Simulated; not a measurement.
Write the native input for the program that does the following.

| Quantity | Value |
| --- | --- |
| Task | relaxation of cell and atoms |
| Functional | PBEsol |
| Potentials or basis | built-in PAW |
| Cutoff | 420 eV (not typed: the program's choice for these potentials) |
| k mesh | 3 × 3 × 5 |
| Occupations | fermi-dirac, width 0.05 eV |
| Spin | no spin polarisation |

WO3:

```
CELL_PARAMETERS angstrom
7.29800 0.00000 0.00000
-3.64900 6.32025 0.00000
0.00000 0.00000 3.89900
ATOMIC_POSITIONS crystal
W 0.00000 0.50000 0.00000
W 0.50000 0.50000 0.00000
W 0.50000 0.00000 0.00000
O 0.42400 0.21200 0.00000
O 0.21200 0.78800 0.00000
O 0.78800 0.57600 0.00000
O 0.57600 0.78800 0.00000
O 0.78800 0.21200 0.00000
O 0.21200 0.42400 0.00000
O 0.00000 0.50000 0.50000
O 0.50000 0.50000 0.50000
O 0.50000 0.00000 0.50000
```

One way to write it, as run:

input.yaml

```yaml
crystal:
  lattice:
    - [7.298, 0.0, 0.0]
    - [-3.649, 6.3202533968, 0.0]
    - [0.0, 0.0, 3.899]
  atoms:
    - { symbol: W, position: [0.0, 0.5, 0.0] }
    - { symbol: W, position: [0.5, 0.5, 0.0] }
    - { symbol: W, position: [0.5, 0.0, 0.0] }
    - { symbol: O, position: [0.424, 0.212, 0.0] }
    - { symbol: O, position: [0.212, 0.788, 0.0] }
    - { symbol: O, position: [0.788, 0.576, 0.0] }
    - { symbol: O, position: [0.576, 0.788, 0.0] }
    - { symbol: O, position: [0.788, 0.212, 0.0] }
    - { symbol: O, position: [0.212, 0.424, 0.0] }
    - { symbol: O, position: [0.0, 0.5, 0.5] }
    - { symbol: O, position: [0.5, 0.5, 0.5] }
    - { symbol: O, position: [0.5, 0.0, 0.5] }
hamiltonian:
  xc: pbesol
  pseudopotentials: { kind: paw }
kpoints:
  mp_grid: { grid: [3, 3, 5] }
scf:
  occupations: { method: fermi_dirac, width: 0.05 }
output:
  forces: true
  stress: true
  eigenvalues: true
relax:
  f_tol: 0.01
  max_steps: 40
  cell: { stress_tol: 0.05 }
```

Potentials or basis: built-in PAW.

The run is started by

```console
$ dft run input.yaml --threads 4 --pin off --max-ram 11264MiB --backend cpu --events-out ev --progress --plain --runs-dir out
```

It gave:

```json
{
 "Relaxed volume": "14.97 Å³/atom",
 "Relaxed cell": "a = 7.389 Å, b = 7.389 Å, c = 3.800 Å, α = 90.00°, β = 90.00°, γ = 120.00°",
 "Space group after relaxing (to 0.05 Å)": "P6/mmm (No. 191)",
 "Energy gained by relaxing": "23.0 meV/atom",
 "Ionic steps": "7",
 "Pressure after relaxing": "0.0 GPa",
 "Band gap on the k mesh": "0.69 eV, indirect (least direct gap 1.49 eV)"
}
```

Caveat: odd divisions of the mesh miss points on the zone boundary, where band edges often lie, so the gap on the mesh can be too wide; the plane-wave basis is chosen anew once the cell has moved, so the energies of steps on either side of that aren't comparable; the pressure holds a Pulay correction of +0.6 GPa for the finite cutoff; spin-orbit coupling is left out, which moves the levels of the heavy elements; the PAW data sets come from PBE, with cores solved anew for the run's functional, which leaves a small shift of forces and pressure.

Wall time 16 s on 4 threads of Arm Neoverse V1, with other jobs on the host, peak memory 0.58 GiB.
